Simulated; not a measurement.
## Zr2Al4C5: equation of state with PBE

The system is Zr2Al4C5.

```
Zr Al C
1.0
     1.66084    0.95889   13.64930
    -1.66084    0.95889   13.64930
     0.00000   -1.91778   13.64930
Zr Al C
2 4 5
Direct
  0.10160 0.10160 0.10160
  0.37020 0.37020 0.37020
  0.54980 0.54980 0.54980
  0.93040 0.93040 0.93040
  0.64800 0.64800 0.64800
  0.82480 0.82480 0.82480
  0.87170 0.87170 0.87170
  0.60070 0.60070 0.60070
  0.46970 0.46970 0.46970
  0.73400 0.73400 0.73400
  0.00000 0.00000 0.00000
```

* Program: an electronic-structure code
* Task: equation of state
* Functional: PBE
* Potentials or basis: built-in PAW
* Cutoff: 420 eV
* Density cutoff: 1680 eV
* k mesh: 9 × 9 × 9
* Occupations: fermi-dirac, width 0.05 eV
* Spin: no spin polarisation

The equilibrium volume is 12.15 Å³/atom, the bulk modulus at fixed shape and positions is 185 GPa and the pressure derivative of the bulk modulus is 4.0.

Energy against volume, from the lowest point:
```tsv
volume (Å³/atom)	energy (meV/atom)
11.145	54.72
11.383	30.73
11.620	14.06
11.857	4.02
12.094	0.00
12.331	1.44
12.568	7.83
```

All runs of the series together: 77 s on 4 threads of Arm Neoverse V2 (shared host).

Caveat: the cell was scaled at fixed shape and fractional positions, which overstates the stiffness of a crystal with free parameters, most of all of layers and chains.
